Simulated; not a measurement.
Relaxed bulk TiPbO$_{3}$:

```xyz
5
Lattice="3.9193 0.0000 0.0000 0.0000 3.9193 0.0000 0.0000 0.0000 3.9193" Properties=species:S:1:pos:R:3 pbc="T T T"
Ti    1.9597    1.9597    1.9597
Pb    0.0000    0.0000    0.0000
O     0.0000    1.9597    1.9597
O     1.9597    0.0000    1.9597
O     1.9597    1.9597    0.0000
```

Miller indices refer to the conventional cell of Pm-3m (No. 221), a = 3.919 Å, b = 3.919 Å, c = 3.919 Å, α = 90.00°, β = 90.00°, γ = 90.00°. The bulk's gap is 1.57 eV.

The (110) slab of 9 planes, 11.1 Å thick with 15 Å of vacuum as cut; outer planes O (top) and O (bottom).

These are results of an electronic-structure code, DFT PBEsol, scalar-relativistic, plane waves, PAW, not measurements. Settings: cutoff 420 eV, Γ-centred mesh 7×5×1 on the computed 22-atom cell, Gaussian smearing of 0.05 eV; no spin polarisation. A dipole correction removes the field between periodic images along c.

The slab isn't stoichiometric (Ti2Pb2O7), so its surface energy depends on the chemical potentials; it is given with the excess atoms taken from the element's standard state, a limit at which the compound may itself be unstable, so the figure can be too low. This cut of an insulator is polar or leaves open shells, so the slab is metallic here; real surfaces compensate by reconstruction or adsorbates.

Results for the relaxed slab:

| Quantity | Value |
| --- | --- |
| Surface energy with the excess atoms taken from the elements | 1.79 J/m² |
| Gap of the slab on the mesh | none (metal or semimetal) |
| Work function | 6.02 eV |

Relaxation lowers the energy by 0.942 J/m² a face; the largest move is 0.942 Å.

```
plane (bottom to top) atoms spacing to next, bulk (Å) relaxed (Å) change (%) rumpling (Å)
                    1     O2                      1.386        0.943       -32.0         0.000
                    2  TiPbO                      1.386        1.806       +30.4         1.024
                    3     O2                      1.386        1.230       -11.2         0.000
                    4  TiPbO                      1.386        1.427        +3.0         0.186
                    5     O2                      1.386        1.427        +3.0         0.000
                    6  TiPbO                      1.386        1.230       -11.2         0.186
                    7     O2                      1.386        1.806       +30.4         0.000
                    8  TiPbO                      1.386        0.943       -32.0         1.024
                    9     O2                                                             0.000
```

Spin-orbit coupling is left out, which matters for the bands of heavy elements. Spin polarisation was left out, and a magnetic state may lie lower.

Timing: 7 of the runs behind this needed 1.5 s to 12 min of wall time each (median 5 s), on 1 to 4 threads of AMD EPYC 9R45 (Zen 5) or Arm Neoverse V2 (where recorded). Among them: PBEsol cell relaxation (5 atoms), 8.1 s on one thread; PBEsol single point (2 runs, 5 to 22 atoms), 2.7 to 81 s each on 1 to 2 threads; PBEsol relaxation (22 atoms), 12 min on 2 threads. Launch command of the longest: `dft run input.yaml --threads 2 --pin off --max-ram 5120MiB --backend cpu --events-out ev --progress --plain --runs-dir out`. This isn't a like-for-like benchmark. Some hosts were shared, and the program was a development build.
